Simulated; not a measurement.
SnS2: why energy differences converge before total energies

Method: DFT PBE, scalar-relativistic, plane waves, PAW.

```xyz
6
Lattice="3.6758 0.0000 0.0000 -1.8379 3.1834 0.0000 0.0000 0.0000 12.3389" Properties=species:S:1:pos:R:3 pbc="T T T"
Sn    0.0000    2.1223    7.7120
Sn    1.8379    1.0611    1.5425
S     1.8379    1.0611    9.1728
S     0.0000    2.1223    3.0034
S     0.0000    0.0000    0.0813
S     0.0000    0.0000    6.2508
```

| Quantity | Value |
| --- | --- |
| Γ-centred k-mesh | 12×12×4 |
| occupation rule | Gaussian smearing, 0.02 eV |
| spin treatment | unpolarised |

A second cell has all atoms moved and the lattice slightly strained:

```yaml
crystal:
  lattice:
    - [3.72908, 0.00784, 0.04385]
    - [-1.85775, 3.19758, -0.03216]
    - [0.14718, -0.03968, 12.27512]
  atoms:
    - { symbol: Sn, position: [0.34160, 0.65056, 0.62231] }
    - { symbol: Sn, position: [0.69757, 0.34042, 0.12469] }
    - { symbol: S, position: [0.66189, 0.32037, 0.73528] }
    - { symbol: S, position: [0.34854, 0.67503, 0.24428] }
    - { symbol: S, position: [0.00230, 0.01091, 0.00261] }
    - { symbol: S, position: [0.02833, 0.00861, 0.51065] }
```

It ran on a 8×8×2 mesh, another than the first cell's, which shifts the difference by nearly the same amount at every cutoff. Both were run at several values of the cutoff; energies per atom at zero smearing, errors against the largest value (600 eV), which isn't proved converged itself.

```
cutoff error, first cell (meV) error, second cell (meV)
200 eV                  1911.14                   1911.02
250 eV                   234.83                    234.11
300 eV                    25.42                     25.38
350 eV                     4.36                      4.38
420 eV                     1.06                      1.06
```

Q: At the largest value the second cell lies 22.83 meV/atom above the first. What is the error of that difference at each value, and where does each quantity come within 1 meV/atom?

A: The error of the difference is the second cell's error less the first's:
| cutoff | difference (meV) | its error (meV) |
| --- | --- | --- |
| 200 eV | 22.71 | -0.12 |
| 250 eV | 22.10 | -0.73 |
| 300 eV | 22.79 | -0.04 |
| 350 eV | 22.85 | 0.02 |
| 420 eV | 22.83 | 0.00 |

No value below the largest brings the first cell's total energy within 1 meV/atom, while the difference is there from 200 eV on. Most of the error cancels, by a factor of about 323 in the median. A missing short wave mostly misdescribes the region near each nucleus, which both cells share; what doesn't cancel comes largely from the change of volume and bonding.

This form isn't the usual stable structure of the compound.

Time and hardware: 12 timed runs behind this (PBE single point; inputs of 6 atoms) needed 4.7 to 23 s of wall time each (median 8.5 s), on one thread of Intel Xeon 6975P-C (Granite Rapids). Launch command: `dft run input.yaml --threads 1 --pin off --max-ram 2560MiB --backend cpu --events-out ev --progress --plain --runs-dir out`. The hosts were shared, and the program was a development build.
